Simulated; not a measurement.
Crystal: TiAu.

```
Au Ti
1.0
     4.61507    0.00000    0.00000
     0.00000    2.95519    0.00000
     0.00000    0.00000    4.94751
Au Ti
2 2
Direct
  0.75000 0.50000 0.67589
  0.25000 0.50000 0.32411
  0.75000 0.00000 0.17981
  0.25000 0.00000 0.82019
```

The cell is a database's computed one.

* Program: an electronic-structure code
* Task: relaxation of cell and atoms
* Functional: BLYP
* Dispersion: D4
* Potentials or basis: built-in PAW
* Cutoff: 420 eV (not typed: the program's choice for these potentials)
* k mesh: 6 × 9 × 6
* Occupations: fermi-dirac, width 0.05 eV
* Spin: no spin polarisation

At the start: volume 16.87 Å³/atom.

Where does the relaxation end?

It ends after 7 steps and the volume is 16.88 Å³/atom (+0.1 %); space group Pmma (No. 51, to 0.05 Å).

The path:
```tsv
step	energy change (eV)	largest force (eV/Å)	volume (Å³)
1	0.0000	0.3866	67.48
2	-0.0097	0.3727	67.36
3	-0.0340	0.0765	67.65
4	-0.0351	0.0160	67.31
5	-0.0355	0.0008	67.54
6	-0.0355	0.0006	67.53
7	-0.0356	0.0006	67.53
```

Final structure:
```cif
data_structure
_symmetry_space_group_name_H-M 'P 1'
_symmetry_Int_Tables_number 1
_cell_length_a 4.6847
_cell_length_b 2.9185
_cell_length_c 4.9389
_cell_angle_alpha 90.000
_cell_angle_beta 90.000
_cell_angle_gamma 90.000
_cell_volume 67.53
loop_
_atom_site_label
_atom_site_type_symbol
_atom_site_fract_x
_atom_site_fract_y
_atom_site_fract_z
_atom_site_occupancy
Au1 Au 0.75000 0.50000 0.68791 1
Au2 Au 0.25000 0.50000 0.31209 1
Ti1 Ti 0.75000 0.00000 0.19020 1
Ti2 Ti 0.25000 0.00000 0.80980 1
```

Caveat: the plane-wave basis is chosen anew once the cell has moved, so the energies of steps on either side of that aren't comparable; the PAW data sets come from PBE, with cores solved anew for the run's functional, which leaves a small shift of forces and pressure.

Timing: the BLYP+D4 cell relaxation behind this (4 atoms in its input) took 30 s of wall time on 2 threads of Intel Xeon Platinum 8259CL (Skylake/Cascade Lake), with a peak memory of 0.53 GiB. The command was `dft run input.yaml --threads 2 --pin off --max-ram 5632MiB --backend cpu --events-out ev --progress --plain --runs-dir out`. The host was shared, and the program was a development build.
